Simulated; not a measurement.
**NbH (I4/mmm), stationary points along a deformation path**

All numbers below come from DFT LDA, scalar-relativistic, plane waves, PAW. Cutoff 420 eV, Γ-centred 22×22×22 k-points, Gaussian smearing of 0.15 eV. No spin polarisation. Energies are free energies at this smearing, counted from the undisturbed cell; pressure is positive in compression.

The undisturbed cell (as given, not relaxed at this level; it stands at -10.9 GPa, and it needn't be the usual structure):

```xyz
2
Lattice="-1.6070 1.6070 1.9843 1.6070 -1.6070 1.9843 1.6070 1.6070 -1.9843" Properties=species:S:1:pos:R:3 pbc="T T T"
Nb    0.0000    0.0000    0.0000
H     0.0000    0.0000    1.9843
```

At fixed volume and fractional coordinates, lengths along (0.000, 0.000, 1.000) are scaled against those across it; ρ is that ratio over its starting value. V = 10.248 Å³/atom. Δσ is the stress along the axis less the mean stress across it (compression positive).

```
    ρ  ΔE (meV/atom)  Δσ (GPa) space group
0.800          227.8     60.04       I4/mmm
0.850          102.4     38.13       I4/mmm
0.920           16.5     13.21       I4/mmm
0.960            2.0      3.70       I4/mmm
1.000            0.0     -0.87       I4/mmm
1.050            4.7     -3.06       I4/mmm
1.100           10.3     -2.19       I4/mmm
1.200            9.8      2.09       I4/mmm
1.300            7.3     -1.76       I4/mmm
```

How does the stress give the slope of the energy, and where is the energy stationary?

Along the path d ln(length) is 2/3 d ln ρ on the axis and −1/3 d ln ρ across it, so dE/d ln ρ = −(2/3) V Δσ: the energy falls with ρ where Δσ is positive. Δσ vanishes or changes sign between ρ = 0.960 and 1.000, a minimum (near 0.99 by linear interpolation); between ρ = 1.100 and 1.200, a maximum (near 1.15 by linear interpolation); between ρ = 1.200 and 1.300, a minimum (near 1.25 by linear interpolation). Pairs of stationary points between two samples would go unseen, and could change a minimum read from distant neighbours into a maximum.

Integrate that slope from ρ = 1 to 1.200 by the trapezoid rule.

With V/N in Å³ and 1 eV/Å³ = 160.2 GPa the slopes at ρ = 1.000, 1.050, 1.100, 1.200 are 37, 130, 93, -89 meV/atom per unit of ln ρ. The steps add 4.1 + 5.2 + 0.2 = 9.5 meV/atom, against 9.8 from the energies; the trapezoid rule misses the curvature of the slope within each step.

In a metal these slopes depend on the k mesh and the smearing.

Timing: 9 of the runs behind this (LDA single point; inputs of 2 atoms) took 9.7 to 14 s of wall time each (median 10 s), on one thread (processor not recorded). The program was a development build.
